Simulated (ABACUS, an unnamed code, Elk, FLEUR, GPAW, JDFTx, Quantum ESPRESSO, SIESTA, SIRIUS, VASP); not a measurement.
Rh: programs and potentials compared

```
Rh
1.0
     0.00000    1.89785    1.89785
     1.89785    0.00000    1.89785
     1.89785    1.89785    0.00000
Rh
1
Direct
  0.00000 0.00000 0.00000
```

Alike in all runs: task equation of state; functional PBEsol; k mesh 12 × 12 × 12; occupations fermi-dirac, width 0.05 eV; no spin polarisation; no spin-orbit coupling.

```tsv
program and potentials	plane-wave cutoff (eV)	notes	equilibrium volume (Å³/atom)	bulk modulus (GPa)
ABACUS, PseudoDojo NC SR 0.4.1 PBEsol standard, plane waves	1211	-	13.52	296.5
SIRIUS, all-electron FP-LAPW, apw+lo standard	-	-	13.47	299.5
Quantum ESPRESSO, GBRV 1.5 PBEsol	612	-	13.53	297.1
FLEUR, all-electron, FLAPW	-	-	?	?
Elk, all-electron APW+lo, large basis	-	-	13.49	296.6
SIRIUS, PseudoDojo 0.4.1 PBEsol standard (scalar relativistic)	1202	-	13.52	296.5
JDFTx, PseudoDojo-SR-PBEsol-0.4.1-standard with smoothed tails	1197	-	13.52	296.6
VASP, PBE PAW files Rh_pv, 520 eV	520	potentials made for PBE	13.50	296.2
SIESTA, files PseudoDojo sr-pbesol-0.4.1-standard, DZP (energy shift 0.003 Ry; two zetas on semicore shells)	-	atomic basis	13.71	287.8
unnamed code, all-electron LAPW, scalar-relativistic	-	-	13.49	296.4
GPAW, PAW data sets generated for this functional	600	-	13.60	290.5
```

Problem. Estimate from the other rows what the run with FLEUR, all-electron, FLAPW gave.

Solution. Equilibrium volume 13.49 Å³/atom; bulk modulus 296.3 GPa. The other rows, which needn't bracket it: equilibrium volume 13.47 to 13.71; bulk modulus 287.8 to 299.5.

Cost: PBEsol equation of state in SIESTA, 3.6 min on one thread. The hosts were shared, and the unnamed code was a development build. Quantum ESPRESSO was version 7.5.
